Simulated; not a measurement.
# SiO2 (P3_221): band structure with RPBE

Aim: the band structure of SiO2 with RPBE.

Everything below comes from runs of the program. Logs are shortened: lines on timing, memory, paths and dates and some standing lists are left out, and cuts for length are marked.

## (1) The crystal as given

The structure is trigonal, space group P3_221 (No. 154). Conventional cell: a = 4.917 Å, b = 4.917 Å, c = 5.432 Å, α = 90.00°, β = 90.00°, γ = 120.00°. Si (site symmetry 2) has 4 O at 1.61 to 1.62 Å as nearest neighbours. O (site symmetry 1) has 2 Si at 1.61 to 1.62 Å as nearest neighbours.

The cell comes from a database or a generator and needn't be the stable form of this composition.

## (2) Band structure, RPBE

The input, input.yaml:

```yaml
crystal:
  lattice:
    - [4.9165578074, 0.0, 0.0]
    - [-2.4582789037, 4.2578639604, 0.0]
    - [0.0, 0.0, 5.4316252501]
  atoms:
    - { symbol: Si, position: [0.46879823, 0.0, 0.6666666667] }
    - { symbol: Si, position: [0.53120177, 0.53120177, 0.0] }
    - { symbol: Si, position: [0.0, 0.46879823, 0.3333333333] }
    - { symbol: O, position: [0.73143979, 0.14453836, 0.4521804] }
    - { symbol: O, position: [0.85546164, 0.58690143, 0.1188470667] }
    - { symbol: O, position: [0.41309857, 0.26856021, 0.7855137333] }
    - { symbol: O, position: [0.26856021, 0.41309857, 0.2144862667] }
    - { symbol: O, position: [0.58690143, 0.85546164, 0.8811529333] }
    - { symbol: O, position: [0.14453836, 0.73143979, 0.5478196] }
hamiltonian:
  xc: rpbe
  pseudopotentials: { kind: paw }
kpoints:
  mp_grid: { grid: [6, 6, 5] }
  band_path:
    path:
      - [[0.0, 0.0, 0.0], [0.5, 0.0, 0.0], [0.3333333333, 0.3333333333, 0.0], [0.0, 0.0, 0.0], [0.0, 0.0, 0.5], [0.5, 0.0, 0.5], [0.3333333333, 0.3333333333, 0.5], [0.0, 0.0, 0.5]]
      - [[0.5, 0.0, 0.5], [0.5, 0.0, 0.0]]
      - [[0.3333333333, 0.3333333333, 0.0], [0.3333333333, 0.3333333333, 0.5]]
    npoints: 10
scf:
  occupations: { method: fermi_dirac, width: 0.05 }
  n_extra_bands: 22
output:
  forces: true
  stress: true
  eigenvalues: true
  fatbands: false
  write_density: true
  write_potential: true
  elf: true
  volumetric_format: npy
```

Potentials or basis: built-in PAW.

Run with:

```sh
dft run input.yaml --threads 4 --pin off --max-ram 11264MiB --backend cpu --events-out ev --progress --plain --runs-dir out
```

Output:

```text
Warning: RAYON_NUM_THREADS=4 ignored (pool sized by the plan → 4); use --threads N
scf.n_extra_bands = 22 over 24 filled bands (N_el = 48.0): the run solves 46 bands
Engine: dft, aarch64-unknown-linux-gnu
Pseudopotentials: kind: paw
Pseudopotential: Si, paw, valence charge 4, recommended cutoff 420 eV (normal), Si.paw
Pseudopotential: O, paw, valence charge 6, recommended cutoff 420 eV (normal), O.paw
Functional definition: RPBE
  parameter kappa = 0.804
  parameter beta = 0.06672455060314922
  exchange = rpbe_x(kappa = kappa, mu = beta*pi^2/3)
  correlation = pbe_c(beta = beta)
Crystal: 9 atoms, lattice volume = 113.706 Å³
Basis set: ecut = 420 eV, 2209 PW (Γ), exchange–correlation on 72×72×80 points (8 copies of the dense FFT grid, shifted against one another)
Bands: 46, of which v1, the nominal top of the filled ones, is band 24 counted from 1 (23 counted from 0)
Symmetry: 6 space group operations
Space group: P3221 (ITA 154), of the structure as read, at distance tolerance 4.8e-5 Å
k-points: 27 of 180 (time reversal used)
Non-local potential: Si, projectors of the file, l = 0: 2, l = 1: 2, l = 2: 2
Non-local potential: O, projectors of the file, l = 0: 2, l = 1: 2, l = 2: 1
PAW form: soft (Blöchl's): semilocal exchange-correlation on the pseudo side does not see the compensation charge
PAW frozen core: Si, regenerated for the run's functional, and the local potential with it (the file was generated under x = pbe(κ = 0.804, μ = 0.2195149727645171), c = pbe(β = 0.06672455060314922))
PAW frozen core: O, regenerated for the run's functional, and the local potential with it (the file was generated under x = pbe(κ = 0.804, μ = 0.2195149727645171), c = pbe(β = 0.06672455060314922))
PAW one-centre angular grid: Si, 110 points (default); XC on 64 Gauss nodes
PAW one-centre angular grid: O, 110 points (default); XC on 64 Gauss nodes
Initial density: superposition of atomic densities (neutral atoms: chi_scale 0, normalization atom), corrected by the library's trained network
Initial wavefunctions: pseudopotential atomic-orbital guess
Functional: x = rpbe, c = pbe(β = 0.06672455060314922)
SCF iter   1: F=—  HF=-5341.874075 eV  |F-HF|=—  |Δ(HF+E_count)|=         —  Δρ=3.29e-3  dr2=9.87e-3  ethr=1.77e-3  ⟨swp⟩=6.0  Hψ=6419  notcnv=0  defer=237
preconditioner: auto → Resta (q_TF=auto, 2.363 Å⁻¹)  ε∞=2.4  [insulator: Δε(μ)=6.199 eV  Ē_g=20.145 eV  σ=0.050 eV  W_gap=1.00  n_scr=22 (ndim 8)  ℏωp=24.1 eV  f_vac=0.112  D(μ)=0.00/eV (n_scr^D=0)  ε∞_Penn≈2.4]
SCF iter   2: F=—  HF=-5341.874975 eV  |F-HF|=—  |Δ(HF+E_count)|=   9.01e-4  Δρ=1.70e-3  dr2=1.45e-3  ethr=2.06e-5  ⟨swp⟩=2.4  Hψ=2088  notcnv=0  defer=354
SCF iter   3: F=—  HF=-5341.875657 eV  |F-HF|=—  |Δ(HF+E_count)|=   6.82e-4  Δρ=5.08e-4  dr2=2.60e-4  ethr=3.02e-6  ⟨swp⟩=1.1  Hψ=876  notcnv=0  defer=354
SCF iter   4: F=—  HF=-5341.875757 eV  |F-HF|=—  |Δ(HF+E_count)|=   9.95e-5  Δρ=8.48e-5  dr2=7.48e-6  ethr=5.42e-7  ⟨swp⟩=2.6  Hψ=1519  notcnv=0  defer=354
SCF iter   5: F=—  HF=-5341.875744 eV  |F-HF|=—  |Δ(HF+E_count)|=   1.25e-5  Δρ=2.33e-5  dr2=5.80e-7  ethr=1.56e-8  ⟨swp⟩=2.0  Hψ=1381  notcnv=0  defer=354
SCF iter   6: F=-5341.875745 eV  HF=-5341.875745 eV  |F-HF|=4.88e-8  |Δ(HF+E_count)|=   1.07e-6  Δρ=4.45e-6  dr2=1.20e-8  ethr=2.08e-10  ⟨swp⟩=17.9  Hψ=10401  notcnv=0
SCF 1 converged in 6 iterations: F = -5341.875745 eV  dr2 = 1.20e-8
NSCF: frozen V_eff on 93 k-points
SCF converged after 6 iterations
Free energy (F): -5341.875745 eV
Harris-Foulkes:  -5341.875745 eV  (|F-HF|=4.88e-8)
Internal energy: -5341.875745 eV  (E = F + TS)
E sigma→0 (E₀):  -5341.875745 eV
Fermi energy:    5.816749 eV
--- Per-component energies (eV) ---
  E_band       = -199.774524
  E_kinetic    = 1213.114596
  E_local      = -2954.671103  (includes V_loc(G=0)·N_el)
  E_nonlocal   = 354.125011
  E_hartree    = 1063.731526
  E_xc         = -617.052646
  E_vxc        = -714.043362  (∫ρ·V_xc dr)
  E_paw        = -2510.844125  (= ΣΔE_a)
  E_vpaw       = -225.775105  (= ΣTr[D̂ρ^β])
  E_aug_tail   = 0.015508  (compensation charges beyond the density's cutoff)
  E_ewald      = -1890.097155
  E_core_change = -0.197357  (= ΣΔE_core)
  E_smearing   = -0.000000  (= −TS)
  E_closure    = 0.000000  (closes the sum)
  Σ components = -5341.875745   (vs F -5341.875745, Δ=0.00e0)
--- Forces (eV/Å), atoms counted from 1 ---
  atom   1  Si     0.05952667    -0.00000000    -0.00000000
  atom   2  Si    -0.02976333    -0.05155161    -0.00000000
  atom   3  Si    -0.02976333     0.05155161     0.00000000
  atom   4  O      0.19240928    -0.30010661    -0.20011725
  atom   5  O      0.16369530     0.31668463    -0.20011725
  atom   6  O     -0.35610459    -0.01657802    -0.20011725
  atom   7  O      0.16369530    -0.31668463     0.20011725
  atom   8  O      0.19240928     0.30010661     0.20011725
  atom   9  O     -0.35610459     0.01657802     0.20011725
  max |Σ_I F_I| component: 5.55e-17 eV/Å
--- Stress (GPa, compression-positive) ---
        9.048879       0.000000       0.000000
        0.000000       9.048879       0.000000
        0.000000       0.000000       8.899708
  P = ⅓ Tr σ = 8.9992 GPa (89.992 kbar)
--- Band table (eV; the first three rows and the last of 27) ---
  k-point 0: bands = ["-16.8069", "-15.3125", "-15.3125", "-14.6675", "-14.6448", "-14.6448", "-5.5320", "-5.5320", "-2.7235", "-2.6935", "-2.5128", "-2.5128", "-0.2375", "-0.2375", "-0.0076", "0.2222", "1.1881", "1.1881", "1.2128", "1.6510", "1.6510", "1.9731", "2.3467", "2.3467", "8.8187", "12.1222", "12.1222", "12.5663", "12.5663", "13.8099", "14.4412", "15.0679", "15.4422", "15.4422", "16.0711", "16.0711", "16.8775", "17.7394", "17.7394", "17.7824", "17.9335", "17.9335", "19.4534", "19.4534", "20.6308", "21.3805"]
  k-point 1: bands = ["-16.7302", "-15.7475", "-14.9419", "-14.6670", "-14.6551", "-14.6333", "-6.1915", "-4.7167", "-2.8794", "-2.7541", "-2.7302", "-2.2103", "-0.3197", "-0.0574", "0.0418", "0.3535", "1.0087", "1.1131", "1.1775", "1.2877", "1.6398", "2.0702", "2.3801", "2.5288", "9.2073", "11.9179", "12.1925", "12.2141", "12.8754", "13.7437", "14.0341", "15.0890", "15.1108", "15.3936", "15.9355", "16.4632", "16.7136", "17.3060", "17.7249", "18.0549", "18.1487", "18.3023", "18.9530", "20.0585", "20.5029", "20.5529"]
  k-point 2: bands = ["-16.5085", "-16.1667", "-14.7242", "-14.6654", "-14.6619", "-14.6256", "-6.5625", "-3.9061", "-3.2621", "-2.8739", "-2.8497", "-1.9724", "-0.1731", "0.0341", "0.0804", "0.5756", "0.7696", "0.8428", "0.9666", "1.1454", "1.4936", "2.3071", "2.5236", "2.5297", "10.1764", "11.3163", "11.9699", "12.1876", "12.8928", "13.3904", "14.2678", "14.6109", "14.6340", "15.7237", "15.8743", "16.5511", "16.7649", "16.8275", "17.4230", "18.3303", "18.4571", "18.6395", "18.9159", "20.0360", "20.5114", "20.5304"]
  k-point 26: bands = ["-16.2281", "-15.7165", "-15.5044", "-14.7523", "-14.7171", "-14.6892", "-5.2242", "-4.7388", "-3.8477", "-2.5355", "-2.2922", "-2.2686", "-0.5604", "-0.1317", "-0.0996", "0.6914", "0.7204", "0.7541", "1.5852", "1.5853", "1.7609", "1.9772", "2.0267", "2.2201", "11.6448", "12.4413", "12.5718", "12.8728", "13.0437", "13.1260", "13.8119", "13.9325", "14.4293", "14.4864", "14.7440", "15.0221", "16.3591", "16.8529", "17.5111", "18.7935", "19.1598", "19.7344", "19.7713", "20.0912", "20.6247", "20.7612"]
```

Wall time 15 s (4 threads of Arm Neoverse V1, shared host); peak memory 0.58 GiB.

Results:

| Quantity | Value |
| --- | --- |
| Free energy | -5341.8757 eV |
| Pressure | 9.0 GPa |
| Largest force | 0.409 eV/Å |
| Band gap on the k mesh | 6.18 eV, indirect (least direct gap 6.47 eV) |
| Band gap along the path | 6.18 eV, indirect (least direct gap 6.45 eV) |

Forces in eV/Å, atoms in the order of the input:
```
Si   0.060  0.000  0.000
Si  -0.030 -0.052  0.000
Si  -0.030  0.052  0.000
O    0.192 -0.300 -0.200
O    0.164  0.317 -0.200
O   -0.356 -0.017 -0.200
O    0.164 -0.317  0.200
O    0.192  0.300  0.200
O   -0.356  0.017  0.200
```

Levels at the corners of the path, in eV from the valence-band top:
| point | band 20 | band 21 | band 22 | band 23 | band 24 | band 25 | band 26 | band 27 | band 28 | band 29 |
| --- | --- | --- | --- | --- | --- | --- | --- | --- | --- | --- |
| Γ | -0.99 | -0.99 | -0.67 | -0.30 | -0.30 | 6.18 | 9.48 | 9.48 | 9.92 | 9.92 |
| M | -1.09 | -1.00 | -0.76 | -0.27 | -0.04 | 8.40 | 9.17 | 9.82 | 9.92 | 10.75 |
| K | -1.20 | -1.20 | -0.43 | -0.43 | 0.00 | 9.07 | 9.07 | 9.57 | 10.54 | 10.74 |
| Γ | -0.99 | -0.99 | -0.67 | -0.30 | -0.30 | 6.18 | 9.48 | 9.48 | 9.92 | 9.92 |
| A | -1.50 | -1.17 | -0.21 | -0.21 | -0.09 | 8.11 | 8.11 | 9.29 | 9.85 | 9.85 |
| L | -1.12 | -0.86 | -0.83 | -0.59 | -0.18 | 8.95 | 9.46 | 9.91 | 10.09 | 10.42 |
| H | -0.92 | -0.92 | -0.75 | -0.56 | -0.56 | 9.01 | 9.96 | 9.96 | 10.27 | 10.27 |
| A | -1.50 | -1.17 | -0.21 | -0.21 | -0.09 | 8.11 | 8.11 | 9.29 | 9.85 | 9.85 |
| L | -1.12 | -0.86 | -0.83 | -0.59 | -0.18 | 8.95 | 9.46 | 9.91 | 10.09 | 10.42 |
| M | -1.09 | -1.00 | -0.76 | -0.27 | -0.04 | 8.40 | 9.17 | 9.82 | 9.92 | 10.75 |
| K | -1.20 | -1.20 | -0.43 | -0.43 | 0.00 | 9.07 | 9.07 | 9.57 | 10.54 | 10.74 |
| H | -0.92 | -0.92 | -0.75 | -0.56 | -0.56 | 9.01 | 9.96 | 9.96 | 10.27 | 10.27 |

Caveat: the pressure holds a Pulay correction of +0.5 GPa for the finite cutoff; the PAW data sets come from PBE, with cores solved anew for the run's functional, which leaves a small shift of forces and pressure. A hybrid or GW would open this gap; RPBE tends to underestimate it.
